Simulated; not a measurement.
EuFe2As2:

```xyz
5
Lattice="-1.9531 1.9531 6.0624 1.9531 -1.9531 6.0624 1.9531 1.9531 -6.0624" Properties=species:S:1:pos:R:3 pbc="T T T"
Eu    0.0000    0.0000    0.0000
As    0.0000    0.0000    7.7295
As    0.0000    0.0000    4.3952
Fe    0.0000    1.9531    3.0312
Fe    1.9531    0.0000    3.0312
```

```yaml
Program: an electronic-structure code
Task: relaxation of cell and atoms
Functional: PBE
Dispersion: D3(BJ)
Potentials_or_basis: built-in PAW
Cutoff: "420 eV (not typed: the program's choice for these potentials)"
k_mesh: 10 × 10 × 10
Occupations: fermi-dirac, width 0.05 eV
Spin: collinear spin, ferromagnetic start
Starting_moments: "[7.0, 0.0, 0.0, 3.0, 3.0] μB"
```

At the start: volume 18.50 Å³/atom.

Q: How do energy, volume and symmetry change on relaxing?

A: It ends after 11 steps and the volume is 16.13 Å³/atom (-12.8 %); space group I4/mmm (No. 139, to 0.05 Å); moment 6.83 μB per cell.

The path:
```tsv
step	energy change (eV)	largest force (eV/Å)	volume (Å³)
1	0.0000	0.6853	92.50
2	-0.2519	0.7939	82.76
3	-0.3157	0.1841	83.14
4	-0.3829	0.2037	82.44
5	-0.4356	0.5376	81.68
6	-0.4587	0.1036	81.11
7	-0.4605	0.0051	80.53
8	-0.4605	0.0030	80.67
9	-0.4569	0.0035	80.67
10	-0.4570	0.0000	80.63
11	-0.4570	0.0000	80.63
```

Final structure:
```
Eu As Fe
1.0
    -1.97326    1.97326    5.17684
     1.97326   -1.97326    5.17684
     1.97326    1.97326   -5.17684
Eu As Fe
1 2 2
Direct
  0.00000 0.00000 0.00000
  0.63691 0.63691 0.00000
  0.36309 0.36309 0.00000
  0.75000 0.25000 0.50000
  0.25000 0.75000 0.50000
```

Caveat: the plane-wave basis is chosen anew once the cell has moved, so the energies of steps on either side of that aren't comparable; the volume moved by -13 % from the deposited cell, more than functionals usually miss; without U or exact exchange the f levels are misplaced, which can close gaps and shift moments and volumes; only a ferromagnetic start was run, and an antiferromagnetic order may lie lower in energy.

The PBE+D3(BJ) cell relaxation behind this (5 atoms in its input) took 5.4 min on 2 threads of Intel Xeon Platinum 8488C (Sapphire Rapids), with a peak memory of 1.4 GiB. Launch command: `dft run input.yaml --threads 2 --pin off --max-ram 5632MiB --backend cpu --events-out ev --progress --plain --runs-dir out`. The host was shared with other jobs. The program was a development build.
